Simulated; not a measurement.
Set up this calculation, as the native input.

| Property | Result |
| --- | --- |
| Task | electrostatic potential |
| Functional | r2SCAN |
| Dispersion | D3(BJ) |
| Potentials or basis | PseudoDojo standard (PBE files) |
| Cutoff | 1143 eV |
| Density cutoff | 4572 eV |
| k mesh | 8 × 8 × 8 |
| Occupations | tetrahedron |
| Spin | collinear spin, ferromagnetic start |
| Starting moments | [0.5, 0.0] μB |

GaN:

```
Ga N
1.0
    -0.01596    2.12758    2.15704
     2.11445    0.00500    2.13609
     2.13102    2.12319   -0.01157
Ga N
1 1
Direct
  0.00000 0.00000 0.00000
  0.50000 0.50000 0.50000
```

The cell comes from a database or a generator and needn't be the stable form of this composition.

The cell isn't the ideal one: cell strained at random at fixed volume.

These files were run (other wordings do the same):

input.yaml

```yaml
crystal:
  lattice:
    - [-0.015955, 2.127578, 2.157037]
    - [2.11445, 0.004996, 2.136086]
    - [2.131018, 2.123194, -0.011572]
  atoms:
    - { symbol: Ga, position: [0.0, 0.0, 0.0], spin: 0.5 }
    - { symbol: "N", position: [0.5, 0.5, 0.5] }
hamiltonian:
  xc: r2scan
  pseudopotentials: { kind: nc, accuracy: standard }
  dispersion: d3bj
magnetization:
  spin_polarized: true
kpoints:
  mp_grid: { grid: [8, 8, 8] }
scf:
  occupations: { method: tetrahedron }
  lower_state_search: "off"
output:
  forces: true
  stress: true
  write_density: true
  write_potential: true
  elf: true
  volumetric_format: npy
```

Potentials or basis: PseudoDojo standard (PBE files).

Launch:

```sh
$ dft run input.yaml --threads 1 --pin off --max-ram 2560MiB --backend cpu --events-out ev --progress --plain --runs-dir out
```

It gave:

```json
{"Pressure": "-9.2 GPa", "Band gap on the k mesh": "0.43 eV, indirect (least direct gap 2.29 eV)", "Net moment": "0.00 μB per cell", "Absolute moment": "0.00 μB per cell"}
```

Caveat: the meta-GGA runs on potentials made for a GGA; the potentials were made for another functional, which shifts forces and pressure; with tetrahedron occupations forces and stress needn't match the slope of the energy; the dispersion damping was fitted for another functional or another form of the correction; the starting moments weren't kept.

It took 4.5 min on 1 thread of Arm Neoverse N1, on a shared host, peak memory 0.74 GiB.
